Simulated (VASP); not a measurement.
# Tl (P6_3/mmc) in VASP: reference runs, part 2 of 2

VASP 6.6.1. The steps go on from the part before.

### Step 6. Equation of state, PBE, 28.00 Å³/atom (volume scaled by 0.98)

INCAR

```
PREC = Accurate
ENCUT = 520
EDIFF = 1E-7
ISMEAR = -1
SIGMA = 0.05
LREAL = False
LASPH = True
NELM = 60
ALGO = Normal
ISIF = 2
LWAVE = False
LCHARG = False
GGA = PE
NBANDS = 20
```

KPOINTS

```
Automatic mesh
0
Gamma
  9 9 5
```

POSCAR

```
Tl
1.0
    3.4328046702      0.0000000000      0.0000000000
   -1.7164023351      2.9728960507      0.0000000000
    0.0000000000      0.0000000000      5.4879183458
Tl
2
Direct
    0.6666666667      0.3333333333      0.7500000000
    0.3333333333      0.6666666667      0.2500000000
```

Potentials or basis: VASP PAW PBE potentials, release 64 (Tl_d).

Command:

```bash
$ cat potpaw_PBE.64/Tl_d/POTCAR > POTCAR
$ mpirun -np 1 vasp_std > vasp.out
```

It took 19 s on 1 thread of AMD EPYC 9R45 (Zen 5), shared host; peak memory 0.15 GiB.

It converged, with:

```
Free energy            : -4.3552 eV
Pressure               : 4.3 GPa
Band gap on the k mesh : none (metal or under the smearing width)
```

### Step 7. Equation of state, PBE, 29.15 Å³/atom (volume scaled by 1.02)

INCAR

```
SYSTEM = Tl
PREC = Accurate ; ENCUT = 520
EDIFF = 1E-7 ; ISMEAR = -1
SIGMA = 0.05 ; LREAL = .False.
LASPH = .True. ; NELM = 60
ALGO = Normal ; ISIF = 2
LWAVE = .False. ; LCHARG = .False.
GGA = PE ; NBANDS = 20
```

KPOINTS

```
Automatic mesh
0
Gamma
  9 9 5
  0 0 0
```

POSCAR

```
Tl
1.0
    3.4788880842      0.0000000000      0.0000000000
   -1.7394440421      3.0128054579      0.0000000000
    0.0000000000      0.0000000000      5.5615904703
Tl
2
Direct
    0.6666666667      0.3333333333      0.7500000000
    0.3333333333      0.6666666667      0.2500000000
```

Potentials or basis: VASP PAW PBE potentials, release 64 (Tl_d).

Command:

```bash
$ cat potpaw_PBE.64/Tl_d/POTCAR > POTCAR
$ mpirun -np 1 vasp_std > vasp.out
```

OUTCAR:

```text
SYSTEM = Tl
   PREC = Accurate
   ENCUT = 520
   EDIFF = 1E-7
   ISMEAR = -1
   LREAL = .False.
   LASPH = .True.
   NELM = 60
   ISIF = 2
   GGA = PE

 ion  position               nearest neighbor table
   1  0.667  0.333  0.750-   2 3.43   2 3.43   2 3.43   2 3.43   2 3.43   2 3.43
   2  0.333  0.667  0.250-   1 3.43   1 3.43   1 3.43   1 3.43   1 3.43   1 3.43

  LATTYP: Found a hexagonal cell.
 ALAT       =     3.4788880842
 C/A-ratio  =     1.5986689815

  Lattice vectors:

 A1 = (   3.4788880842,   0.0000000000,   0.0000000000)
 A2 = (  -1.7394440421,   3.0128054579,   0.0000000000)
 A3 = (   0.0000000000,   0.0000000000,   5.5615904703)

Analysis of symmetry for initial positions (statically):
=====================================================================
 Subroutine PRICEL returns:
 Original cell was already a primitive cell.

 Routine SETGRP: Setting up the symmetry group for a
 hexagonal supercell.

 Subroutine GETGRP returns: Found 24 space group operations
 (whereof 12 operations were pure point group operations)
 out of a pool of 24 trial point group operations.

The static configuration has the point symmetry D_3d.
 The point group associated with its full space group is D_6h.

Analysis of symmetry for dynamics (positions and initial velocities):
=====================================================================
 Subroutine PRICEL returns:
 Original cell was already a primitive cell.

 Routine SETGRP: Setting up the symmetry group for a
 hexagonal supercell.

 Subroutine GETGRP returns: Found 24 space group operations
 (whereof 12 operations were pure point group operations)
 out of a pool of 24 trial point group operations.

The dynamic configuration has the point symmetry D_3d.
 The point group associated with its full space group is D_6h.

 Subroutine INISYM returns: Found 24 space group operations
 (whereof 12 operations are pure point group operations),
[... 121 lines left out ...]
   EFERMI =   0.00;   METHOD = LEGACY
   ISMEAR =    -1;   SIGMA  =   0.05  broadening in eV -4-tet -1-fermi 0-gaus
   EFERMI_NEDOS =   21; number of points for ismear=-14 and -15
   IALGO  =     38    algorithm
   IMIX   =      4    mixing-type and parameters
     AMIX     =   0.40;   BMIX     =  1.00
     AMIX_MAG =   1.60;   BMIX_MAG =  1.00
  volume/ion in A,a.u.               =      29.15       196.69
  Fermi-wavevector in a.u.,A,eV,Ry     =   1.250823  2.363712 21.287097  1.564557
  Thomas-Fermi vector in A             =   2.384799
   LORBIT       =      0    0 simple, 1 ext, 2 COOP (PROOUT), +10 PAW based schemes
   GGA     = PE    functional components
   LHFCALC =     F    Hartree Fock is set to
   AEXX    =    0.0000 exact exchange contribution
   IVDW    =     0    specifies the selected vdW correction
   LEPSILON=     F    determine dielectric tensor
   LRPA    =     F    only Hartree local field effects (RPA)
 non-spin polarized calculation
  energy-cutoff  :      520.00
  volume of cell :       58.29
 maximum number of plane-waves:      1584
 NGX is ok and might be reduce to    28
   NGX = 13   NGY = 13   NGZ = 21

 number of electron      26.0000002 magnetization

 Free energy of the ion-electron system (eV)
  ---------------------------------------------------
  ext. energy  EPLUGINS =         0.00000000
  ---------------------------------------------------
  free energy    TOTEN  =        -4.40464098 eV

  energy without entropy =       -4.39026277  energy(sigma->0) =       -4.39745188

 E-fermi :   6.3550     XC(G=0): -10.0948

 val. band max:        6.3376682003   @ k =   0.2222   0.2222   0.4000
 cond. band min:       6.3877209700   @ k =   0.2222   0.1111   0.2000
 fundamental gap:      0.0500527697
 Fermi energy:         6.3549722969

 k-point     1 :       0.0000    0.0000    0.0000
  band No.  band energies     occupation
      1      -5.3879      2.00000
      2      -5.1764      2.00000
      3      -5.1605      2.00000
      4      -5.1605      2.00000
      5      -5.1100      2.00000
      6      -5.1100      2.00000
[... 817 lines left out ...]
     19      15.9873      0.00000
     20      18.4835      0.00000

------------------------ aborting loop because EDIFF is reached ----------------------------------------

  FORCE on cell =-STRESS in cart. coord.  units (eV):
  Direction    XX          YY          ZZ          XY          YZ          ZX
  --------------------------------------------------------------------------------------
  -------------------------------------------------------------------------------------
  Total        0.7786108      0.7786108      1.2173567      0.0000000     -0.0000000      0.0000000
  in kB       21.4003289     21.4003289     33.4593782      0.0000000     -0.0000000      0.0000000
  external PRESSURE =      25.4200120 kB  Pullay stress =       0.0000000 kB

 VOLUME and BASIS-vectors are now :
 -----------------------------------------------------------------------------
  energy-cutoff  :      520.00
  volume of cell :       58.29
      direct lattice vectors                 reciprocal lattice vectors
     3.478888084  0.000000000  0.000000000     0.287448166  0.165958276  0.000000000
    -1.739444042  3.012805458  0.000000000     0.000000000  0.331916552  0.000000000
     0.000000000  0.000000000  5.561590470     0.000000000  0.000000000  0.179804681

 POSITION                                       TOTAL-FORCE (eV/Angst)
 -----------------------------------------------------------------------------------
      1.73944      1.00427      4.17119         0.000000      0.000000      0.000000
     -0.00000      2.00854      1.39040        -0.000000      0.000000      0.000000
 -----------------------------------------------------------------------------------
    total drift:                               -0.000000      0.000000      0.000000

  FREE ENERGIE OF THE ION-ELECTRON SYSTEM (eV)
  ---------------------------------------------------
  free  energy   TOTEN  =        -4.4046409839 eV

  energy  without entropy=       -4.3902627735  energy(sigma->0) =       -4.39745188
```

OSZICAR:

```text
N       E                     dE             d eps       ncg     rms          rms(c)
DAV:   1     0.133160108213E+03    0.13316E+03   -0.14125E+04  1440   0.122E+03
DAV:   2    -0.180766629263E+01   -0.13497E+03   -0.13220E+03  1588   0.277E+02
DAV:   3    -0.443878331547E+01   -0.26311E+01   -0.26237E+01  1704   0.340E+01
DAV:   4    -0.445500702394E+01   -0.16224E-01   -0.16223E-01  1536   0.289E+00
DAV:   5    -0.445523496191E+01   -0.22794E-03   -0.22794E-03  1592   0.338E-01    0.292E+00
DAV:   6    -0.441259042006E+01    0.42645E-01   -0.72459E-02  1536   0.208E+00    0.206E+00
DAV:   7    -0.440521607752E+01    0.73743E-02   -0.32694E-02  1556   0.139E+00    0.689E-01
DAV:   8    -0.440462895610E+01    0.58712E-03   -0.27998E-03  1540   0.392E-01    0.364E-02
DAV:   9    -0.440463563978E+01   -0.66837E-05   -0.20087E-05  1592   0.372E-02    0.151E-02
DAV:  10    -0.440464073759E+01   -0.50978E-05   -0.46652E-06  1580   0.171E-02    0.127E-03
DAV:  11    -0.440464095621E+01   -0.21862E-06   -0.30021E-07  1288   0.372E-03    0.701E-04
DAV:  12    -0.440464098393E+01   -0.27725E-07   -0.37651E-08   788   0.151E-03
   1 F= -.44046410E+01 E0= -.43974519E+01  d E =-.143782E-01
```

stdout:

```text
POSCAR found type information on POSCAR Tl
 POSCAR found :  1 types and       2 ions
 scaLAPACK will be used
 LDA part: xc-table for (Slater+PW92), standard interpolation
 POSCAR, INCAR and KPOINTS ok, starting setup
 FFT: planning ... GRIDC
 FFT: planning ... GRID_SOFT
 FFT: planning ... GRID
 WAVECAR not read
 entering main loop
```

Wall time 19 s (1 thread of AMD EPYC 9R45 (Zen 5), shared host); peak memory 0.15 GiB.

Results:

| Item | Value |
| --- | --- |
| Free energy | -4.4046 eV |
| Pressure | 2.5 GPa |
| Band gap on the k mesh | none (metal or under the smearing width) |

### Step 8. Equation of state, PBE, 29.72 Å³/atom (volume scaled by 1.04)

INCAR

```
PREC = Accurate
ENCUT = 520
EDIFF = 1E-7
ISMEAR = -1
SIGMA = 0.05
LREAL = False
LASPH = True
NELM = 100
ALGO = Normal
ISIF = 2
LWAVE = False
LCHARG = False
GGA = PE
NBANDS = 20
```

KPOINTS

```
regular mesh
0
Gamma
  9 9 5
```

POSCAR

```
Tl
1.0
    3.5014788996      0.0000000000      0.0000000000
   -1.7507394498      3.0323696779      0.0000000000
    0.0000000000      0.0000000000      5.5977057061
Tl
2
Direct
    0.6666666667      0.3333333333      0.7500000000
    0.3333333333      0.6666666667      0.2500000000
```

Command:

```bash
$ cat potpaw_PBE.64/Tl_d/POTCAR > POTCAR
$ mpirun -np 1 vasp_std > vasp.out
```

Wall time 18 s (1 thread of AMD EPYC 9R45 (Zen 5), shared host); peak memory 0.15 GiB.

It converged, with:

```
Free energy            : -4.4207 eV
Pressure               : 1.8 GPa
Band gap on the k mesh : none (metal or under the smearing width)
```

### Step 9. Equation of state, PBE, 30.29 Å³/atom (volume scaled by 1.06)

INCAR

```
SYSTEM = Tl
PREC = Accurate ; ENCUT = 520
EDIFF = 1E-7 ; ISMEAR = -1
SIGMA = 0.05 ; LREAL = .False.
LASPH = .True. ; NELM = 100
ALGO = Normal ; ISIF = 2
LWAVE = .False. ; LCHARG = .False.
GGA = PE ; NBANDS = 20
```

KPOINTS

```
regular mesh
0
Gamma
  9 9 5
  0 0 0
```

POSCAR

```
Tl
1.0
    3.5237819143      0.0000000000      0.0000000000
   -1.7618909571      3.0516846552      0.0000000000
    0.0000000000      0.0000000000      5.6333608439
Tl
2
Direct
    0.6666666667      0.3333333333      0.7500000000
    0.3333333333      0.6666666667      0.2500000000
```

Potentials or basis: VASP PAW PBE potentials, release 64 (Tl_d).

Command:

```bash
$ cat potpaw_PBE.64/Tl_d/POTCAR > POTCAR
$ mpirun -np 1 vasp_std > vasp.out
```

Run time: 18 s. Hardware: 1 thread of AMD EPYC 9R45 (Zen 5), shared host; peak memory 0.15 GiB.

The run converged. Its results:

```yaml
Free_energy: -4.4318 eV
Pressure: 1.2 GPa
Band_gap_on_the_k_mesh: none (metal or under the smearing width)
```

### Step 10. Equation of state, PBE

Potentials or basis: VASP PAW PBE potentials, release 64 (Tl_d).

No new run: the results of the series are fitted here.

Results:

```yaml
Equilibrium_volume: "31.59 Å³/atom (rough: see the caveat)"
Bulk_modulus_at_fixed_shape_and_positions: 26 GPa (rough)
```

Energy against volume, from the lowest point:
```csv
volume (Å³/atom),energy (meV/atom)
26.860,77.11
27.432,55.76
28.003,38.32
28.575,24.40
29.146,13.60
29.718,5.55
30.289,0.00
```

Caveat: the minimum lies near or beyond the end of the volumes run; the cell was scaled at fixed shape and fractional positions, which overstates the stiffness of a crystal with free parameters, most of all of layers and chains. The run has no spin-orbit coupling, so splittings on Tl are missing.

### Step 11. Overview

```csv
task,cell,gap on the mesh (eV),pressure (GPa)
single point,as given,none,3.4
single point,"atoms moved at random, drawn with an rms of 0.05 Å",none,3.4
equation of state,as given,-,-
```

Alike in all rows: level PBE; potentials or basis VASP PAW PBE potentials, release 64 (Tl_d); no spin polarisation; k mesh 9 × 9 × 5; cutoff (eV) 520; smearing fermi-dirac 0.05 eV.

Caveats: the minimum lies near or beyond the end of the volumes run (some runs); the cell was scaled at fixed shape and fractional positions, which overstates the stiffness of a crystal with free parameters, most of all of layers and chains (some runs).

Absolute energies hang on the potentials; compare differences alone.
